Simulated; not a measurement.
A relaxation computed with an electronic-structure code, from input to last step.

```yaml
crystal:
  lattice:
    - [1.475548728, 0.8519084553, 4.3245894085]
    - [-1.475548728, 0.8519084553, 4.3245894085]
    - [0.0, -1.7038169106, 4.3245894085]
  atoms:
    - { symbol: W, position: [0.0, 0.0, 0.0] }
    - { symbol: "N", position: [0.2540935883, 0.2540935883, 0.2540935883] }
    - { symbol: "N", position: [0.7459064117, 0.7459064117, 0.7459064117] }
basis:
  ecutwfc: 420
kpoints:
  mp_grid: { grid: [15, 15, 15] }
hamiltonian:
  xc: pbe
  dispersion: d3bj
scf:
  occupations: { method: gaussian, width: 0.01 }
output:
  forces: true
  stress: true
  eigenvalues: true
relax:
  adjacent_minimum: "off"
  f_tol: 0.01
  max_steps: 30
  cell: { stress_tol: 0.1, fix: [volume] }
```

```bash
dft run input.yaml --threads 1 --pin off --max-ram 2560MiB --backend cpu --events-out ev --progress --plain --runs-dir out
```

These are results of DFT PBE+D3(BJ), scalar-relativistic, plane waves, PAW, not measurements.

The volume is held at 0.88 times that of the relaxed cell.

Of 5 frames 4 are shown, positions in Å and forces in eV/Å; the SCF threshold varies from step to step. Steps run on the plane waves of an earlier cell, with a Pulay correction in the pressure. The basis is chosen afresh for the last frame, the zero of the energies, and at times for earlier ones too; energy and pressure step there, also at an unchanged geometry.

```xyz
3
Lattice="1.4755 0.8519 4.3246 -1.4755 0.8519 4.3246 0.0000 -1.7038 4.3246" Properties=species:S:1:pos:R:3:forces:R:3 pbc="T T T" step=1 free_energy_over_end_meV_per_atom=8.10 pressure_GPa=19.13
W     0.0000    0.0000    0.0000    0.0000    0.0000    0.0000
N     0.0000    0.0000    3.2966    0.0000    0.0000   -0.6521
N     0.0000    0.0000    9.6772    0.0000    0.0000    0.6521
3
Lattice="1.4912 0.8609 4.2345 -1.4912 0.8609 4.2345 0.0000 -1.7218 4.2345" Properties=species:S:1:pos:R:3:forces:R:3 pbc="T T T" step=2 free_energy_over_end_meV_per_atom=0.56 pressure_GPa=10.83
W     0.0000    0.0000    0.0000    0.0000    0.0000    0.0000
N     0.0000    0.0000    3.1998    0.0000    0.0000    0.0400
N     0.0000    0.0000    9.5039    0.0000    0.0000   -0.0400
3
Lattice="1.4863 0.8581 4.2624 -1.4863 0.8581 4.2624 0.0000 -1.7162 4.2624" Properties=species:S:1:pos:R:3:forces:R:3 pbc="T T T" step=3 free_energy_over_end_meV_per_atom=0.09 pressure_GPa=11.97
W     0.0000    0.0000    0.0000    0.0000    0.0000    0.0000
N     0.0000    0.0000    3.2224    0.0000    0.0000    0.0219
N     0.0000    0.0000    9.5649    0.0000    0.0000   -0.0219
3
Lattice="1.4866 0.8583 4.2606 -1.4866 0.8583 4.2606 0.0000 -1.7166 4.2606" Properties=species:S:1:pos:R:3:forces:R:3 pbc="T T T" step=5 free_energy_over_end_meV_per_atom=0.00 pressure_GPa=12.09
W     0.0000    0.0000    0.0000    0.0000    0.0000    0.0000
N     0.0000    0.0000    3.2219    0.0000    0.0000   -0.0040
N     0.0000    0.0000    9.5599    0.0000    0.0000    0.0040
```

Time: 30 s on 1 thread of Intel(R) Xeon(R) 6975P-C (Granite Rapids), on a shared host, peak memory 0.51 GiB.

Spin–orbit coupling is left out, which can shift energies with elements as heavy as these. The smearing is narrow for a metal on this mesh.